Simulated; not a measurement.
**What DFT gives for CdCl2**

```xyz
3
Lattice="3.9095 0.0000 0.0000 -1.9548 3.3857 0.0000 -1.9548 1.1286 5.9100" Properties=species:S:1:pos:R:3 pbc="T T T"
Cd    0.0000    0.0000    0.0000
Cl   -1.9548    3.3857    4.4325
Cl    1.9548    1.1286    1.4775
```

Level: r2SCAN, no spin polarisation; 500 eV; 8×8×8 Γ-centred mesh; fermi-dirac occupations (width 0.01 eV); the program, fixed geometry.

Question: Is the cell too large or too small?

Answer: The pressure is -2.3 GPa (compression positive), so with the atoms held at these fractions the cell would first shrink.

Question: What do density and ELF say about some of the short contacts?

Answer: Cd–Cl at 2.70 Å: least valence density 0.27 e/Å³ and ELF 0.13 there. Both are smooth PAW fields, read partly inside the augmentation spheres.

Question: Is it stable against the elements?

Answer: -1.36 eV an atom against the elements' usual phases (free molecules for gases, crystals otherwise, with no correction for O₂ or N₂), so it is bound against them; other compounds may still compete. Relaxing would lower it.

Question: What is the character of the valence top and the conduction bottom?

Answer: Within 0.7 eV of the edges, the states project mainly on Cl p (95 %) below the gap and on Cd s (65 %) and Cl p (23 %) above it.

Question: Where is the largest force?

Answer: The largest is on Cl2 (and as large on other atoms): 0.47 eV/Å, components (0.00, 0.00, 0.47). It makes 57° with the line to a nearest neighbour, Cd1 at 2.70 Å.

Question: Give the Bader charges.

Answer: Bader charges in e: Cd +1.22, Cl -0.61. In the mean Cd gives up most and Cl takes most.

Question: What is the band gap?

Answer: The gap is 3.86 eV, indirect (the least direct gap found is 4.02 eV).

Origin: a database entry at a rescaled volume.

The run behind this (3 atoms in its input) took 42 s of wall time on one thread (processor not recorded). The program was a development build.
